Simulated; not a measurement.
# CoS (P4/nmm): further runs, part 2 of 2

Earlier steps stand in the parts before.

## Step 3: Single point, PBE, collinear spin, ferromagnetic start

input.yaml

```yaml
crystal:
  lattice:
    - [3.62337525, 0.0, 0.0]
    - [0.0, 3.62337525, 0.0]
    - [0.0, 0.0, 5.01288594]
  atoms:
    - { symbol: Co, position: [0.5, 0.5, 0.0], spin: 2.0 }
    - { symbol: Co, position: [0.0, 0.0, 0.0], spin: 2.0 }
    - { symbol: S, position: [0.0, 0.5, 0.2349051] }
    - { symbol: S, position: [0.5, 0.0, 0.7650949] }
hamiltonian:
  xc: pbe
  pseudopotentials: { kind: paw }
magnetization:
  spin_polarized: true
  initial_magnetization: 4.0
  spin_locking: { lock_magnetization: hard }
kpoints:
  mp_grid: { grid: [6, 6, 5] }
scf:
  occupations: { method: fermi_dirac, width: 0.05 }
  lower_state_search: "off"
output:
  forces: true
  stress: true
  eigenvalues: true
```

Potentials or basis: built-in PAW.

The run is started by

```bash
$ dft run input.yaml --threads 2 --pin off --max-ram 5632MiB --backend cpu --events-out ev --progress --plain --runs-dir out
```

The log of the run:

```text
Warning: output.stress: scf.convergence.dr2_threshold = 1e-7 eV (the SCF's general default) is looser than the 4e-10 eV advised for a printed stress (1e-10 eV for each atom of the cell: 4). What an SCF threshold leaves in a stress goes as its square root, and in the free energy as the threshold itself, and one threshold admits the most on a small cell: of the crystals measured, under no hybrid functional and no lock of the moments, on runs that ended without the residual-converged pass, on stresses that held no estimate of that error, the worst erred by over 100 MPa in a component at 1e-7 eV an atom and by under 5 at 1e-10. Set scf.convergence.dr2_threshold to 4e-10 eV or tighter. The threshold is an SCF's pass mark: one that does not reach it within its budget of iterations ends unconverged, or closes short of it on a stop that the run arms, and scf.convergence.dr2_threshold's page says what that costs each kind of run
Warning: RAYON_NUM_THREADS=2 ignored (pool sized by the plan → 2); use --threads N
[... 9 set-up lines as earlier in the session ...]
Crystal: 4 atoms, lattice volume = 65.813 Å³
Basis set: ecut = 420 eV, 1273 PW (Γ), exchange–correlation on 50×50×72 points (8 copies of the dense FFT grid, shifted against one another)
Bands: 30, of which v1, the nominal top of the filled ones, is band 23 counted from 1 (22 counted from 0)
[... 2 set-up lines as earlier in the session ...]
Magnetic group: BNS 129.411 (UNI 1071), of the structure as read, at distance tolerance 4.0e-5 Å
k-points: 30 of 180
[... 6 set-up lines as earlier in the session ...]
Starting moments: Σ|m| = 4 μB on 2 of 4 sites
[... 2 set-up lines as earlier in the session ...]
SCF iter   1: F=—  HF=-12057.881912 eV  |F-HF|=—  |Δ(HF+E_count)|=         —  Δρ=5.58e-2 (↑2.74e-2 ↓5.58e-2)  dr2=6.12e0  dr2_m=2.49e-1  M=4.000 μB ∫|m|=4.001 μB  β_m=0.30  ethr=3.10e-3  ⟨swp⟩=6.3  Hψ=8028  notcnv=0
preconditioner: auto → Kerker (q_TF=auto, 2.570 Å⁻¹)  [metal: Δε(μ)=0.037 eV  Ē_g=10.303 eV  σ=0.050 eV  W_gap=0.18  n_scr=20 (ndim 8)  ℏωp=25.1 eV  f_vac=0.015  D(μ)=4.92/eV (n_scr^D=48)]
spin=Collinear: Kerker preconditioning applied to the charge; magnetization (m = ρ↑ − ρ↓) channel mixes plain (no charge-response kernel on spin).
SCF iter   2: F=—  HF=-12057.372878 eV  |F-HF|=—  |Δ(HF+E_count)|=   5.09e-1  Δρ=2.23e-2 (↑1.86e-2 ↓2.23e-2)  dr2=1.36e0  dr2_m=6.26e-2  M=4.000 μB ∫|m|=4.002 μB  β_m=0.33  ethr=3.10e-3  ⟨swp⟩=2.2  Hψ=3088  notcnv=0  defer=80
SCF iter   3: F=—  HF=-12057.228858 eV  |F-HF|=—  |Δ(HF+E_count)|=   1.44e-1  Δρ=1.61e-2 (↑1.06e-2 ↓1.61e-2)  dr2=1.05e0  dr2_m=3.35e-2  M=4.000 μB ∫|m|=4.004 μB  β_m=0.39  ethr=2.96e-3  ⟨swp⟩=2.0  Hψ=2015  notcnv=0  defer=80
SCF iter   4: F=—  HF=-12057.013249 eV  |F-HF|=—  |Δ(HF+E_count)|=   2.16e-1  Δρ=4.58e-3 (↑4.21e-3 ↓4.58e-3)  dr2=1.51e-1  dr2_m=7.84e-4  M=4.000 μB ∫|m|=4.014 μB  β_m=0.74  ethr=2.27e-3  ⟨swp⟩=2.6  Hψ=2794  notcnv=0  defer=80
SCF iter   5: F=—  HF=-12057.006006 eV  |F-HF|=—  |Δ(HF+E_count)|=   7.24e-3  Δρ=9.52e-3 (↑6.31e-3 ↓9.52e-3)  dr2=9.16e-2  dr2_m=1.92e-3  M=4.000 μB ∫|m|=4.018 μB  β_m=0.71  ethr=3.27e-4  ⟨swp⟩=2.9  Hψ=3341  notcnv=0  defer=91
SCF iter   6: F=—  HF=-12056.992075 eV  |F-HF|=—  |Δ(HF+E_count)|=   1.39e-2  Δρ=1.47e-3 (↑1.47e-3 ↓7.38e-4)  dr2=3.22e-3  dr2_m=1.40e-4  M=4.000 μB ∫|m|=4.017 μB  β_m=0.86  ethr=1.99e-4  ⟨swp⟩=2.2  Hψ=2875  notcnv=0  defer=91
SCF iter   7: F=—  HF=-12056.993636 eV  |F-HF|=—  |Δ(HF+E_count)|=   1.56e-3  Δρ=6.99e-4 (↑4.67e-4 ↓6.99e-4)  dr2=8.43e-4  dr2_m=1.24e-5  M=4.000 μB ∫|m|=4.017 μB  β_m=0.89  ethr=7.00e-6  ⟨swp⟩=2.0  Hψ=2572  notcnv=0  defer=91
SCF iter   8: F=—  HF=-12056.993675 eV  |F-HF|=—  |Δ(HF+E_count)|=   3.86e-5  Δρ=7.65e-5 (↑6.94e-5 ↓7.65e-5)  dr2=1.51e-5  dr2_m=8.29e-7  M=4.000 μB ∫|m|=4.017 μB  β_m=0.94  ethr=1.83e-6  ⟨swp⟩=2.1  Hψ=2271  notcnv=0  defer=91
SCF iter   9: F=—  HF=-12056.993677 eV  |F-HF|=—  |Δ(HF+E_count)|=   2.11e-6  Δρ=8.63e-5 (↑8.63e-5 ↓7.39e-5)  dr2=1.18e-5  dr2_m=2.67e-7  M=4.000 μB ∫|m|=4.017 μB  β_m=0.97  ethr=3.27e-8  ⟨swp⟩=2.0  Hψ=2584  notcnv=0  defer=91
SCF iter  10: F=—  HF=-12056.993678 eV  |F-HF|=—  |Δ(HF+E_count)|=   1.53e-6  Δρ=4.03e-5 (↑2.28e-5 ↓4.03e-5)  dr2=1.89e-6  dr2_m=5.90e-8  M=4.000 μB ∫|m|=4.017 μB  β_m=0.93  ethr=2.57e-8  ⟨swp⟩=2.1  Hψ=2369  notcnv=0  defer=91
SCF iter  11: F=—  HF=-12056.993678 eV  |F-HF|=—  |Δ(HF+E_count)|=   2.09e-7  Δρ=2.82e-5 (↑1.81e-5 ↓2.82e-5)  dr2=1.11e-6  dr2_m=2.00e-8  M=4.000 μB ∫|m|=4.017 μB  β_m=0.96  ethr=4.11e-9  ⟨swp⟩=1.0  Hψ=1709  notcnv=0  defer=91
SCF iter  12: F=-12056.993679 eV  HF=-12056.993678 eV  |F-HF|=2.45e-8  |Δ(HF+E_count)|=   3.75e-9  Δρ=2.02e-6 (↑1.69e-6 ↓2.02e-6)  dr2=8.81e-9  dr2_m=3.20e-10  M=4.000 μB ∫|m|=4.017 μB  ethr=2.17e-10  ⟨swp⟩=6.1  Hψ=7601  notcnv=0
SCF 1 converged in 12 iterations: F = -12056.993679 eV  dr2 = 8.81e-9
SCF converged after 12 iterations
Stability checked in part: among states of this total moment the steps that led to this state did not find it unstable. No probe was made; neither looks for a lower state of another moment (fixed_total_moment; see scf.lower_state_search)
Magnetization: 4.0000 μB (25.0000 up, 21.0000 down)
Absolute magnetization: 4.0164 μB (∫|ρ↑−ρ↓|, with the PAW one-centre terms)
Spin contamination: 0.0259 ħ² per cell (⟨S²⟩ above its minimum at these occupations)
Per-site moments (μB) at R_I (Å): [(1.5882395584009086, 0.891309500501913), (1.5882395584009088, 0.891309500501913), (0.17709623766607158, 0.891309500501913), (0.17709623766607155, 0.891309500501913)]
Free energy (F): -12056.993679 eV
Harris-Foulkes:  -12056.993678 eV  (|F-HF|=2.45e-8)
Internal energy: -12056.947772 eV  (E = F + TS)
E sigma→0 (E₀):  -12056.970725 eV
Entropy (-TS):   -0.045907 eV (-11.477 meV/atom)
Fermi energy:    9.638936 (↑ 10.179158, ↓ 9.098714) eV
--- Per-component energies (eV) ---
  E_band       = -779.375225
  E_kinetic    = 1126.782992
  E_local      = -9803.875406  (includes V_loc(G=0)·N_el)
  E_nonlocal   = 974.303719
  E_hartree    = 4252.315618
  E_xc         = -513.176537
  E_vxc        = -586.644313  (∫ρ·V_xc dr)
  E_paw        = -4235.645254  (= ΣΔE_a)
  E_vpaw       = -994.574492  (= ΣTr[D̂ρ^β])
  E_aug_tail   = 0.000190  (compensation charges beyond the density's cutoff)
  E_ewald      = -3857.653094
  E_smearing   = -0.045907  (= −TS)
  E_closure    = 0.000000  (closes the sum)
  Σ components = -12056.993679   (vs F -12056.993679, Δ=0.00e0)
--- Forces (eV/Å), atoms counted from 1 ---
  atom   1  Co     0.00000000     0.00000000    -0.00000000
  atom   2  Co     0.00000000     0.00000000    -0.00000000
  atom   3  S      0.00000000     0.00000000     1.73503354
  atom   4  S      0.00000000     0.00000000    -1.73503354
  max |Σ_I F_I| component: 2.22e-16 eV/Å
--- Stress (GPa, compression-positive) ---
       12.933141       0.000000       0.000000
        0.000000      12.933141       0.000000
        0.000000       0.000000      11.229409
  P = ⅓ Tr σ = 12.3652 GPa (123.652 kbar)
--- Band table (eV; the first three rows and the last of 60) ---
  k-point 0 ↑: bands = ["-86.6210", "-86.5948", "-50.0712", "-50.0712", "-49.9533", "-49.9533", "-49.7077", "-49.6802", "-5.5693", "-3.9181", "3.2159", "4.2191", "4.2752", "4.2752", "5.0873", "5.0873", "5.2288", "7.4290", "7.6939", "8.1548", "8.3359", "8.3359", "8.4840", "10.7044", "11.2396", "11.2396", "13.3017", "13.8731", "14.7841", "16.8751"]
  k-point 1 ↑: bands = ["-86.6209", "-86.5948", "-50.0712", "-50.0712", "-49.9533", "-49.9533", "-49.7077", "-49.6802", "-5.4908", "-4.0299", "3.2349", "4.2057", "4.2270", "4.2270", "5.1489", "5.1489", "5.2295", "7.4499", "7.6935", "8.2221", "8.3759", "8.3759", "8.4840", "10.4113", "11.1011", "11.1011", "13.8806", "14.1698", "14.8880", "16.5113"]
  k-point 2 ↑: bands = ["-86.6209", "-86.5948", "-50.0712", "-50.0712", "-49.9533", "-49.9533", "-49.7077", "-49.6802", "-5.3324", "-4.2414", "3.2775", "4.1605", "4.1605", "4.1684", "5.2307", "5.2370", "5.2370", "7.4842", "7.6925", "8.3095", "8.4493", "8.4493", "8.4840", "10.1181", "10.8778", "10.8778", "14.5166", "15.0310", "15.2198", "15.8088"]
  k-point 29 ↓: bands = ["-84.6872", "-84.6872", "-48.1485", "-48.1485", "-47.9901", "-47.9901", "-47.9672", "-47.9672", "-3.6318", "-3.6318", "3.2449", "3.2449", "5.2341", "5.2341", "6.2360", "6.2360", "7.8929", "7.8929", "7.9409", "7.9409", "9.0340", "9.0340", "9.1111", "9.1111", "10.6335", "10.6335", "16.4795", "16.4795", "18.1459", "18.1459"]
```

Wall time 5.5 s (2 threads of Intel Xeon Platinum 8259CL at 2.50GHz (Skylake/Cascade Lake), shared host); peak memory 0.45 GiB.

Results:

| Quantity | Value |
| --- | --- |
| Free energy | -12056.9937 eV |
| Pressure | 12.4 GPa |
| Largest force | 1.735 eV/Å |
| Net moment | 4.00 μB per cell |
| Absolute moment | 4.02 μB per cell |
| Site moments | Co +1.59; S +0.18 μB |

Forces in eV/Å, atoms in the order of the input:
```
Co   0.000  0.000  0.000
Co   0.000  0.000  0.000
S    0.000  0.000  1.735
S    0.000  0.000 -1.735
```

Stress tensor (GPa, compression positive):
```
12.93  0.00  0.00
 0.00 12.93  0.00
 0.00  0.00 11.23
```

Caveat: the total moment is fixed, so each spin has its own Fermi level; forces of over 1 eV/Å show positions far from the minimum, so gaps and moduli don't describe the material at rest; the thresholds are loose for stress.

## Step 4: Single point, PBE, collinear spin, ferromagnetic start

Changes to input.yaml since step 3:

```diff
@@ -6,4 +6,4 @@
   atoms:
-    - { symbol: Co, position: [0.5, 0.5, 0.0], spin: 2.0 }
-    - { symbol: Co, position: [0.0, 0.0, 0.0], spin: 2.0 }
+    - { symbol: Co, position: [0.5, 0.5, 0.0], spin: 2.5 }
+    - { symbol: Co, position: [0.0, 0.0, 0.0], spin: 2.5 }
     - { symbol: S, position: [0.0, 0.5, 0.2349051] }
@@ -15,3 +15,3 @@
   spin_polarized: true
-  initial_magnetization: 4.0
+  initial_magnetization: 5.0
   spin_locking: { lock_magnetization: hard }
@@ -26 +26,5 @@
   eigenvalues: true
+  write_density: true
+  write_potential: true
+  elf: true
+  volumetric_format: npy
```

Potentials or basis: built-in PAW.

The run is started by

```bash
$ dft run input.yaml --threads 2 --pin off --max-ram 5632MiB --backend cpu --events-out ev --progress --plain --runs-dir out
```

The log of the run:

```text
Warning: output.stress: scf.convergence.dr2_threshold = 1e-7 eV (the SCF's general default) is looser than the 4e-10 eV advised for a printed stress (1e-10 eV for each atom of the cell: 4). What an SCF threshold leaves in a stress goes as its square root, and in the free energy as the threshold itself, and one threshold admits the most on a small cell: of the crystals measured, under no hybrid functional and no lock of the moments, on runs that ended without the residual-converged pass, on stresses that held no estimate of that error, the worst erred by over 100 MPa in a component at 1e-7 eV an atom and by under 5 at 1e-10. Set scf.convergence.dr2_threshold to 4e-10 eV or tighter. The threshold is an SCF's pass mark: one that does not reach it within its budget of iterations ends unconverged, or closes short of it on a stop that the run arms, and scf.convergence.dr2_threshold's page says what that costs each kind of run
Warning: RAYON_NUM_THREADS=2 ignored (pool sized by the plan → 2); use --threads N
[... 1 set-up line as earlier in the session ...]
[... 80 lines left out ...]
  k-point 1 ↑: bands = ["-87.0302", "-87.0044", "-50.4447", "-50.4447", "-50.3283", "-50.3283", "-50.1632", "-50.1362", "-5.5048", "-4.0337", "3.1351", "4.0248", "4.0248", "4.0562", "4.9680", "5.0356", "5.0356", "7.1135", "7.3455", "7.9758", "8.0625", "8.0625", "8.1669", "10.3074", "10.9156", "10.9156", "13.8163", "14.0829", "14.7712", "16.4312", "17.3279"]
  k-point 2 ↑: bands = ["-87.0302", "-87.0044", "-50.4447", "-50.4447", "-50.3283", "-50.3283", "-50.1632", "-50.1362", "-5.3482", "-4.2428", "3.1572", "3.9638", "3.9638", "4.0372", "4.9691", "5.1156", "5.1156", "7.1444", "7.3446", "8.0927", "8.1423", "8.1423", "8.1669", "9.9715", "10.6889", "10.6889", "14.4181", "14.9901", "15.1190", "15.7180", "18.0859"]
  k-point 29 ↓: bands = ["-84.6934", "-84.6934", "-48.1482", "-48.1482", "-47.9916", "-47.9916", "-47.9893", "-47.9893", "-3.4955", "-3.4955", "3.2819", "3.2819", "5.3243", "5.3243", "6.3518", "6.3518", "7.9053", "7.9053", "7.9346", "7.9346", "9.0712", "9.0712", "9.1294", "9.1294", "10.6085", "10.6085", "16.5422", "16.5422", "18.2369", "18.2369", "20.0342"]
```

rho_z.tsv:

```text
# z_ang	rho[e/angstrom^3]	rho_spin[e/angstrom^3]
# format = dft-planar-average/11
# lattice	3.623375250	0.000000000	0.000000000
# lattice	0.000000000	3.623375250	0.000000000
# lattice	0.000000000	0.000000000	5.012885940
# sites	4
# site	27	1.811687625	1.811687625	0.000000000
# site	27	0.000000000	0.000000000	0.000000000
# site	16	0.000000000	1.811687625	1.177552473
# site	16	1.811687625	0.000000000	3.835333467
0.000000	3.534735e0	4.606133e-1
0.139247	3.058345e0	3.847568e-1
0.278494	2.074684e0	2.371664e-1
0.417740	1.255604e0	1.272406e-1
0.556987	7.943012e-1	7.153067e-2
0.696234	5.742661e-1	4.495704e-2
[... 28 lines left out ...]
4.734392	2.074684e0	2.371664e-1
4.873639	3.058345e0	3.847568e-1
```

Wall time 7 s (2 threads of Intel Xeon Platinum 8259CL at 2.50GHz (Skylake/Cascade Lake), shared host); peak memory 0.45 GiB.

Results:

| Item | Value |
| --- | --- |
| Free energy | -12056.4015 eV |
| Pressure | 17.3 GPa |
| Largest force | 2.392 eV/Å |
| Net moment | 5.00 μB per cell |
| Absolute moment | 5.02 μB per cell |
| Site moments | Co +1.92; S +0.26 μB |

Forces on the atoms (eV/Å):
```
Co   0.000  0.000  0.000
Co   0.000  0.000  0.000
S    0.000  0.000  2.392
S    0.000  0.000 -2.392
```

Caveat: the total moment is fixed, so each spin has its own Fermi level; forces of over 1 eV/Å show positions far from the minimum, so gaps and moduli don't describe the material at rest; the thresholds are loose for stress.

## Step 5: Single point, PBE, collinear spin, ferromagnetic start

input.yaml

```yaml
crystal:
  lattice:
    - [3.62337525, 0.0, 0.0]
    - [0.0, 3.62337525, 0.0]
    - [0.0, 0.0, 5.01288594]
  atoms:
    - { symbol: Co, position: [0.5, 0.5, 0.0], spin: 3.0 }
    - { symbol: Co, position: [0.0, 0.0, 0.0], spin: 3.0 }
    - { symbol: S, position: [0.0, 0.5, 0.2349051] }
    - { symbol: S, position: [0.5, 0.0, 0.7650949] }
hamiltonian:
  xc: pbe
  pseudopotentials: { kind: paw }
magnetization:
  spin_polarized: true
  initial_magnetization: 6.0
  spin_locking: { lock_magnetization: hard }
kpoints:
  mp_grid: { grid: [6, 6, 5] }
scf:
  occupations: { method: fermi_dirac, width: 0.05 }
  lower_state_search: "off"
output:
  forces: true
  stress: true
  eigenvalues: true
```

Potentials or basis: built-in PAW.

The run is started by

```bash
$ dft run input.yaml --threads 2 --pin off --max-ram 5632MiB --backend cpu --events-out ev --progress --plain --runs-dir out
```

The log of the run:

```text
Warning: output.stress: scf.convergence.dr2_threshold = 1e-7 eV (the SCF's general default) is looser than the 4e-10 eV advised for a printed stress (1e-10 eV for each atom of the cell: 4). What an SCF threshold leaves in a stress goes as its square root, and in the free energy as the threshold itself, and one threshold admits the most on a small cell: of the crystals measured, under no hybrid functional and no lock of the moments, on runs that ended without the residual-converged pass, on stresses that held no estimate of that error, the worst erred by over 100 MPa in a component at 1e-7 eV an atom and by under 5 at 1e-10. Set scf.convergence.dr2_threshold to 4e-10 eV or tighter. The threshold is an SCF's pass mark: one that does not reach it within its budget of iterations ends unconverged, or closes short of it on a stop that the run arms, and scf.convergence.dr2_threshold's page says what that costs each kind of run
[... 82 lines left out ...]
  k-point 1 ↑: bands = ["-87.4463", "-87.4208", "-50.8227", "-50.8227", "-50.7078", "-50.7078", "-50.6292", "-50.6028", "-5.5146", "-4.0296", "3.0327", "3.8006", "3.8006", "3.9070", "4.6860", "4.8984", "4.8984", "6.7948", "7.0189", "7.7515", "7.7515", "7.7543", "7.8290", "10.2198", "10.7337", "10.7337", "13.7461", "14.0264", "14.6671", "16.3672", "17.2897", "17.2897"]
  k-point 2 ↑: bands = ["-87.4463", "-87.4208", "-50.8227", "-50.8227", "-50.7078", "-50.7078", "-50.6292", "-50.6028", "-5.3602", "-4.2362", "3.0377", "3.7454", "3.7454", "3.9009", "4.6871", "4.9686", "4.9686", "6.8225", "7.0182", "7.8290", "7.8390", "7.8390", "7.9014", "9.8444", "10.5032", "10.5032", "14.3303", "14.9598", "15.0262", "15.6478", "18.0430", "18.0430"]
  k-point 29 ↓: bands = ["-84.7515", "-84.7515", "-48.2122", "-48.2122", "-48.0530", "-48.0530", "-48.0399", "-48.0399", "-3.3111", "-3.3111", "3.3351", "3.3351", "5.4417", "5.4417", "6.4766", "6.4766", "7.8248", "7.8248", "7.9809", "7.9809", "9.0505", "9.0505", "9.1368", "9.1368", "10.5415", "10.5415", "16.6165", "16.6165", "18.3460", "18.3460", "20.1621", "20.1621"]
```

It took 4.7 s on 2 threads of Intel Xeon Platinum 8259CL at 2.50GHz (Skylake/Cascade Lake), shared host; peak memory 0.44 GiB.

What came out:

```yaml
Free_energy: -12055.6030 eV
Pressure: 23.1 GPa
Largest_force: 3.093 eV/Å
Net_moment: 6.00 μB per cell
Absolute_moment: 6.01 μB per cell
Site_moments: Co +2.21; S +0.38 μB
```

Forces in eV/Å, atoms in the order of the input:
```
Co   0.000  0.000  0.000
Co   0.000  0.000  0.000
S    0.000  0.000  3.093
S    0.000  0.000 -3.093
```

Caveat: the total moment is fixed, so each spin has its own Fermi level; forces of over 1 eV/Å show positions far from the minimum, so gaps and moduli don't describe the material at rest; the thresholds are loose for stress.

## Step 6: Single point, PBE, collinear spin, ferromagnetic start

Changes to input.yaml since step 5:

```diff
@@ -6,4 +6,4 @@
   atoms:
-    - { symbol: Co, position: [0.5, 0.5, 0.0], spin: 3.0 }
-    - { symbol: Co, position: [0.0, 0.0, 0.0], spin: 3.0 }
+    - { symbol: Co, position: [0.5, 0.5, 0.0], spin: 4.0 }
+    - { symbol: Co, position: [0.0, 0.0, 0.0], spin: 4.0 }
     - { symbol: S, position: [0.0, 0.5, 0.2349051] }
@@ -15,3 +15,3 @@
   spin_polarized: true
-  initial_magnetization: 6.0
+  initial_magnetization: 8.0
   spin_locking: { lock_magnetization: hard }
```

Potentials or basis: built-in PAW.

The run is started by

```bash
$ dft run input.yaml --threads 2 --pin off --max-ram 5632MiB --backend cpu --events-out ev --progress --plain --runs-dir out
```

It took 6 s on 2 threads of Intel Xeon Platinum 8259CL at 2.50GHz (Skylake/Cascade Lake), shared host; peak memory 0.44 GiB.

Results (log left out):

| Quantity | Value |
| --- | --- |
| Free energy | -12049.6429 eV |
| Pressure | 34.6 GPa |
| Largest force | 3.743 eV/Å |
| Net moment | 8.00 μB per cell |
| Absolute moment | 8.00 μB per cell |
| Site moments | Co +2.59; S +0.56 μB |

Forces on the atoms (eV/Å):
```
Co   0.000  0.000  0.000
Co   0.000  0.000  0.000
S    0.000  0.000  3.743
S    0.000  0.000 -3.743
```

Stress tensor (GPa, compression positive):
```
39.63  0.00  0.00
 0.00 39.63  0.00
 0.00  0.00 24.61
```

Caveat: the pressure on the cell as given is tens of GPa; the total moment is fixed, so each spin has its own Fermi level; forces of over 1 eV/Å show positions far from the minimum, so gaps and moduli don't describe the material at rest; the thresholds are loose for stress.

## Step 7: Summary

```tsv
fixed moment (μB)	pressure (GPa)	moment (μB)	largest force (eV/Å)
3.0	8.3	3.00	0.95
4.0	12.4	4.00	1.74
5.0	17.3	5.00	2.39
6.0	23.1	6.00	3.09
8.0	34.6	8.00	3.74
```

Alike in all rows: task single point; level PBE; potentials or basis built-in PAW; spin collinear, ferromagnetic start; cell as given; k mesh 6 × 6 × 5; cutoff (eV) 420; smearing fermi-dirac 0.05 eV.

Caveats: the total moment is fixed, so each spin has its own Fermi level; the thresholds are loose for stress; forces of over 1 eV/Å show positions far from the minimum, so gaps and moduli don't describe the material at rest (some runs); the pressure on the cell as given is tens of GPa (some runs).

Absolute energies hang on the potentials; compare differences alone.
